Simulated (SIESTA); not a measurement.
NiO2:

```
Ni O
1.0
     2.91215    0.00000    0.00000
    -1.45608    2.52200    0.00000
     0.00000    0.00000   10.55527
Ni O
2 4
Cartesian
  0.0000 0.0000 5.2776
  0.0000 0.0000 0.0000
  0.0000 1.6813 6.2179
  0.0000 1.6813 9.6150
  1.4561 0.8407 4.3374
  1.4561 0.8407 0.9403
```

The cell comes from a database or a generator and needn't be the stable form of this composition.

Base run:

```yaml
Program: SIESTA 5.4.2
Functional: PBE
Potentials_or_basis: PseudoDojo 0.4 standard (PBE files)
Basis: DZP (energy shift 0.003 Ry; two zetas on semicore shells)
Grid_cutoff: 800 Ry
Energy_shift: 0.003 Ry
k_mesh: 10 × 10 × 3
Occupations: fermi-dirac, width 0.05 eV
Spin: collinear spin, ferromagnetic start
Starting_moments: "[1.0, 1.0, 0.0, 0.0, 0.0, 0.0] μB"
```

Its results: band gap on the k mesh 0.88 eV, indirect (least direct gap 1.18 eV); pressure -8.1 GPa; net moment 0.00 μB per cell; largest force 0.302 eV/Å.

The run is repeated on the same cell with these changes: functional from PBE to LDA; potentials or basis from PseudoDojo 0.4 standard (PBE files) to PseudoDojo 0.4 standard (LDA files). What comes out?

Band gap on the k mesh 0.79 eV, indirect (least direct gap 1.08 eV); pressure -18.5 GPa; net moment 0.00 μB per cell; largest force 1.125 eV/Å.

Caveats: short orbitals over semicore shells can move pressures by several GPa; the basis of atomic orbitals isn't converged, which shifts pressures, moduli and gaps; an odd mesh through Γ misses points on the zone boundary, where band edges often lie (some runs); forces of over 1 eV/Å show positions far from the minimum, so gaps and moduli don't describe the material at rest (some runs).

Wall time of the runs with 6 atoms in the input: LDA band structure, 2.6 min on one thread of AMD EPYC 7R43 (Zen 3); PBE single point, 2.7 min on one thread of Intel Xeon Platinum 8488C (Sapphire Rapids). Launch command of the longer: `siesta NiO2.fdf > NiO2.out 2>&1`. The times give a sense of scale, and aren't a controlled comparison. The hosts were shared with other jobs.
